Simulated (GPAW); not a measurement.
C:

```
C
1.0
     2.52210    0.00000    0.00000
    -1.26105    2.18420    0.00000
     0.00000    0.00000    8.23710
C
8
Cartesian
  1.2611 0.7281 6.9501
  0.0000 1.4561 2.8315
  1.2611 0.7281 5.4056
  0.0000 1.4561 1.2870
  0.0000 0.0000 7.4649
  0.0000 0.0000 3.3463
  0.0000 0.0000 4.8908
  0.0000 0.0000 0.7722
```

This is a hexagonal form of diamond, not graphite.

* Program: GPAW 26.7.0
* Task: relaxation of cell and atoms
* Functional: BLYP
* Dispersion: D3(BJ)
* Potentials or basis: PAW data sets generated in the run's folder for this functional
* Cutoff: 800 eV
* Basis: pw
* k mesh: 7 × 7 × 2
* Occupations: fermi-dirac, width 0.05 eV
* Spin: no spin polarisation

At the start: pressure 0.9 GPa; volume 5.67 Å³/atom.

Task: How do energy, volume and symmetry change on relaxing?

Result: Over 7 steps the energy falls by 2.5 meV/atom and the volume is 5.68 Å³/atom (+0.2 %); space group P6_3/mmc (No. 194, to 0.05 Å).

Step by step:
```
step  energy change (eV)  largest force (eV/Å)  pressure (GPa)  volume (Å³)
   1              0.0000                0.3343            0.86        45.38
   2             -0.0093                0.0932            0.75        45.38
   3             -0.0123                0.0384            0.65        45.39
   4             -0.0144                0.0873            0.51        45.41
   5             -0.0184                0.1145            0.16        45.44
   6             -0.0198                0.0637           -0.04        45.46
   7             -0.0200                0.0131           -0.09        45.47
```

Final structure:
```
C
1.0
     2.51548    0.00000    0.00000
    -1.25774    2.17847    0.00000
     0.00000    0.00000    8.29719
C
8
Direct
  0.66667 0.33333 0.84452
  0.33333 0.66667 0.34452
  0.66667 0.33333 0.65548
  0.33333 0.66667 0.15548
  0.00000 0.00000 0.90705
  0.00000 0.00000 0.40705
  0.00000 0.00000 0.59295
  0.00000 0.00000 0.09295
```

Caveat: the k mesh is coarse; the real-space grid changes only in steps as the cell moves.

Timing: the BLYP+D3(BJ) cell relaxation behind this (8 atoms in its input) took 89 s (wall time) on one thread of Intel Xeon Platinum 8488C (Sapphire Rapids). The host was shared, so the time is rough.
